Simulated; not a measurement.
MnI₂: frozen-core PAW against all-electron methods

```
Mn I
1.0
     4.16000    0.00000    0.00000
    -2.08000    3.60267    0.00000
     0.00000    0.00000    6.82000
Mn I
1 2
Cartesian
  0.0000 0.0000 0.0000
  0.0000 2.4018 1.7050
  2.0800 1.2009 5.1150
```

Atom numbers follow the list: Mn1, I2, I3.

The conventional cell has a = 4.160 Å, b = 4.160 Å, c = 6.820 Å, α = 90.00°, β = 90.00°, γ = 120.00°. Mn (atom 1) is surrounded by 6 I at 2.95 Å. I (atom 2) has 3 Mn at 2.95 Å as nearest neighbours.

The cell is COD entry 9009110, as deposited and not checked against the literature; nothing was relaxed. Its inner coordinates are ideal values, not refined ones.

Other magnetic orders may lie lower; this is the state that the run reached.

Spin–orbit coupling is left out, though it moves levels of the heavy atoms by tenths of an eV or more.

Methods: DFT, PBE, PAW with the program's default frozen-core files, scalar-relativistic; DFT, PBE, all-electron LAPW, scalar-relativistic.

For PAW: a Γ-centred 11×11×6 k mesh, Fermi–Dirac smearing of 0.03 eV, cutoff 420 eV, spin-polarised from start moments Mn1 4 μB. LAPW targets a basis error of 1 meV/atom. The runs share mesh, smearing and spin set-up. Plane-wave (PAW) pressures include the program's estimate of the Pulay term.

Stress and pressure are positive in compression.

Levels count from the top of the valence band.

PAW results:

```
                              quantity     PAW
                        pressure (GPa)   -0.47
                       stress xx (GPa)   -0.45
                       stress zz (GPa)   -0.52
                 force on I2, z (eV/Å)  -0.383
                         band gap (eV)   1.158
               moment of the cell (μB)   5.000
highest filled spin-up level at A (eV)   0.000
  lowest empty spin-up level at A (eV)   3.958
highest filled spin-up level at H (eV)  -0.341
  lowest empty spin-up level at H (eV)   3.824
highest filled spin-up level at K (eV)  -1.033
  lowest empty spin-up level at K (eV)   2.858
```

Task: What does full-potential LAPW give for the same quantities?

Result: 
```json
{"quantity": "pressure (GPa)", "LAPW": "-0.46"}
{"quantity": "stress xx (GPa)", "LAPW": "-0.44"}
{"quantity": "stress zz (GPa)", "LAPW": "-0.51"}
{"quantity": "force on I2, z (eV/Å)", "LAPW": "-0.383"}
{"quantity": "band gap (eV)", "LAPW": "1.161"}
{"quantity": "moment of the cell (μB)", "LAPW": "5.000"}
{"quantity": "highest filled spin-up level at A (eV)", "LAPW": "0.000"}
{"quantity": "lowest empty spin-up level at A (eV)", "LAPW": "3.959"}
{"quantity": "highest filled spin-up level at H (eV)", "LAPW": "-0.341"}
{"quantity": "lowest empty spin-up level at H (eV)", "LAPW": "3.826"}
{"quantity": "highest filled spin-up level at K (eV)", "LAPW": "-1.033"}
{"quantity": "lowest empty spin-up level at K (eV)", "LAPW": "2.859"}
```

Of two timed runs behind this (inputs of 3 atoms), the shorter needed 69 s of wall time and the longer 2.9 min, on one thread (processor not recorded). The program was a development build.
